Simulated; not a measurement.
Run this with the DFT code, driven from Python and show what comes out.

`convert.py`
```python
# -*- coding: utf-8 -*-
"""Write the input file for FeCo3 without running it."""

import dft

FUNCTIONAL = "pbe"
CUTOFF = 260
OCCUPATIONS = "Fermi-Dirac"
WIDTH_EV = 0.01

lattice = dft.Lattice.of(
    [3.535703, 0.0, 0.0],
    [0.0, 3.535703, 0.0],
    [0.0, 0.0, 3.535703],
)
sites = [
    ("Fe", [0.0, 0.0, 0.0]),
    ("Co", [0.5, 0.5, 0.0]),
    ("Co", [0.5, 0.0, 0.5]),
    ("Co", [0.0, 0.5, 0.5]),
]
xtal = dft.Crystal(lattice=lattice)
for symbol, position in sites:
    xtal = xtal.atom(symbol, position)
xtal = xtal.moments(Fe=3.5, Co=2.5)

setup = (
    xtal.calculation()
    .functional(FUNCTIONAL)
    .pseudopotentials("paw")
    .basis(CUTOFF)
    .kpoints(4, shift=0.5)
    .occupations(OCCUPATIONS, width=WIDTH_EV)  # fractional filling near the Fermi level
    .spin(dft.SpinTreatment.COLLINEAR)
    .mixing("anderson")
    .optics(broadening_width=0.1)
)
print(setup.to_yaml(atoms="all"))
```

```console
$ python convert.py
crystal:
  lattice:
    - [3.535703, 0.0, 0.0]
    - [0.0, 3.535703, 0.0]
    - [0.0, 0.0, 3.535703]
  atoms:
    - { symbol: Fe, position: [0.0, 0.0, 0.0] }
    - { symbol: Co, position: [0.5, 0.5, 0.0] }
    - { symbol: Co, position: [0.5, 0.0, 0.5] }
    - { symbol: Co, position: [0.0, 0.5, 0.5] }
basis:
  ecutwfc: 260.0
kpoints:
  mp_grid:
    grid: [4, 4, 4]
    shift: [0.5, 0.5, 0.5]
hamiltonian:
  xc: pbe
  pseudopotentials:
    kind: paw
magnetization:
  spin_polarized: true
  per_species:
    Co: 2.5
    Fe: 3.5
scf:
  mixing:
    algorithm: anderson
  occupations:
    method: fermi_dirac
    width: 0.01
output:
  optics:
    sigma: 0.1
```

The input is only written out: it wasn't run, and its settings aren't tested. The structure comes from a database and needn't be a stable phase.

(A comment or docstring line of the script was reworded after the run, the code is as it ran.)

Cost: the run behind this (4 atoms in its input) took 0.4 s of wall time on one thread of Intel Xeon Platinum 8375C (Ice Lake). The host was shared, so the time is rough. The program was a development build.
